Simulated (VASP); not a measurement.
Crystal: EuPd3S4.

```
CELL_PARAMETERS angstrom
6.70972 0.00000 0.00000
0.00000 6.70972 0.00000
0.00000 0.00000 6.70972
ATOMIC_POSITIONS crystal
Eu 0.50000 0.50000 0.50000
Eu 0.00000 0.00000 0.00000
Pd 0.75000 0.00000 0.50000
Pd 0.50000 0.75000 0.00000
Pd 0.00000 0.50000 0.75000
Pd 0.00000 0.50000 0.25000
Pd 0.25000 0.00000 0.50000
Pd 0.50000 0.25000 0.00000
S 0.75000 0.25000 0.25000
S 0.25000 0.25000 0.75000
S 0.25000 0.75000 0.25000
S 0.75000 0.75000 0.75000
S 0.25000 0.75000 0.75000
S 0.75000 0.75000 0.25000
S 0.25000 0.25000 0.25000
S 0.75000 0.25000 0.75000
```

The cell is a database's computed one.

Base run:

```yaml
Program: VASP 6.6.1
Functional: PBEsol
Potentials_or_basis: VASP PAW PBE potentials, release 64 (Eu, Pd, S)
Cutoff: 520 eV
k_mesh: 5 × 5 × 5
Occupations: fermi-dirac, width 0.05 eV
Spin: collinear spin, ferromagnetic start
Starting_moments: "[7.0, 7.0, 2.0, 2.0, 2.0, 2.0, 2.0, 2.0, 0.0, 0.0, 0.0, 0.0, 0.0, 0.0, 0.0, 0.0] μB"
Hubbard_terms: Eu f U = 6.0 eV
```

Its results: band gap on the k mesh none (metal or under the smearing width); pressure -3.3 GPa; net moment 13.15 μB per cell; site moments Eu +6.48; Pd -0.01; S -0.03 μB.

Task: The run is repeated on the same cell with these changes: k mesh from 5 × 5 × 5 to 2 × 2 × 2. What comes out?

Result: Band gap on the k mesh none (metal or under the smearing width); pressure -3.2 GPa; net moment 13.00 μB per cell; site moments Eu +6.43; Pd -0.01; S -0.03 μB.

Caveats: some runs use coarse meshes; the PAW data sets were made with another functional, which shifts forces and pressure a little; spin-orbit coupling is left out, which moves the levels of the heavy elements.

Of two timed runs behind this (inputs of 16 atoms), the shorter took 11 min of wall time and the longer 55 min, on one MPI rank of Intel Xeon 6975P-C (Granite Rapids). Launch command: `mpirun -np 1 vasp_std > vasp.out`. The hosts were shared, so the times are rough.
